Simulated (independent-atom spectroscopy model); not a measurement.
Simulated microprobe data: single-scattering Monte Carlo (8000 tracks, Dirac elastic cross sections, Joy-Luo stopping), k-ratios against notional pure-element standards, absorption on the way out, no fluorescence or Coster-Kronig feeding. H to Be give no line.

Task: At 10 keV and take-off angle 40° a compound of density 4.698 g/cm³ gives the k-ratios Pr Lα 0.792, Mg Kα 0.102. It holds only these elements. What is its simplest formula?

Result: The composition follows by iterating the matrix correction: PrMg, with mass fractions Pr 85.3 %, Mg 14.7 %. The matrix corrections, mass fraction over k-ratio, are Pr 1.08, Mg 1.44; the escaping fractions of the generated X-rays are Pr 0.98, Mg 0.48.

Run: 0.44 s of CPU time on 1 thread of Intel(R) Xeon(R) Processor @ 2.60GHz (shared host), peak memory 0.87 GiB. The time includes the standards where they had not yet been cached.
